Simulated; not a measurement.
# Sr$_{2}$SnO$_{4}$: a prediction, then the measurements

The calculation used an electronic-structure code, DFT PBE, scalar-relativistic, plane waves, PAW.

Settings: cutoff 420 eV, Γ-centred mesh 8×8×8 on the computed 7-atom cell, Gaussian smearing of 0.02 eV; no spin polarisation.

Relaxed structure:

```cif
data_structure
_symmetry_space_group_name_H-M 'P 1'
_symmetry_Int_Tables_number 1
_cell_length_a 6.9689
_cell_length_b 6.9689
_cell_length_c 6.9689
_cell_angle_alpha 145.661
_cell_angle_beta 145.661
_cell_angle_gamma 49.351
_cell_volume 107.20
loop_
_atom_site_label
_atom_site_type_symbol
_atom_site_fract_x
_atom_site_fract_y
_atom_site_fract_z
_atom_site_occupancy
Sr1 Sr 0.35381 0.35381 0.00000 1
Sr2 Sr 0.64619 0.64619 0.00000 1
Sn1 Sn 0.00000 0.00000 0.00000 1
O1 O 0.16420 0.16420 0.00000 1
O2 O 0.83580 0.83580 0.00000 1
O3 O 0.00000 0.50000 0.50000 1
O4 O 0.50000 0.00000 0.50000 1
```

* Space group: I4/mmm (No. 139)
* Volume per atom: 15.31 Å³
* Formation energy from the elements' standard states (uncorrected): -2.355 eV/atom
* Kohn–Sham band gap: 2.61 eV, indirect from X to Γ
* Orbital (Löwdin) character of the top 1 eV of the valence band: O 2p 95 %
* Orbital (Löwdin) character of the lowest 1 eV of the conduction band: Sn 5s 31 %, O 2p 28 %, O 2s 18 %, Sr 5s 16 %
* Electron masses at the edge by direction of the standard setting (m_e; one valley, along these axes only; no spin-orbit coupling): x: 0.34; y: 0.34; z: 0.38
* Hole masses at the edge by direction of the standard setting (m_e; one valley, along these axes only; no spin-orbit coupling): x: 2.4; y: 2.4; z: 0.81
* Bulk modulus: 109 GPa
* Its pressure derivative: 4.8
* Bader charge by site (e): Sr (2 in the cell) 1.57, Sn (1 in the cell) 2.41, O (2 in the cell) -1.40, O (2 in the cell) -1.38

**Against measurements.**

Measured bulk modulus of Sr2SnO4: 122 GPa (300 K; powder; “High-Pressure Behavior of Ca2SnO4, Sr2SnO4, and Zn2SnO4”, 2024, pmc:10823467). This calculation gives 109 GPa (-10.4 %). The calculation is for 0 K without zero-point motion.

It was relaxed from a cell as deposited in COD. Kohn–Sham gaps at this level usually fall short of measured ones. Löwdin shares on free-atom orbitals overweight diffuse shells in the empty bands.

Wall-clock times with 7 atoms in the input, where recorded: PBE cell relaxation, 69 s; PBE single point, 2.3 min. They ran on one thread of Intel Xeon at 2.7 GHz. Launch command: `dft run input.yaml --threads 1 --pin off --max-ram 2560MiB --backend cpu --events-out ev --progress --plain --runs-dir out`. This isn't a like-for-like benchmark. The hosts were shared, and the program was a development build.
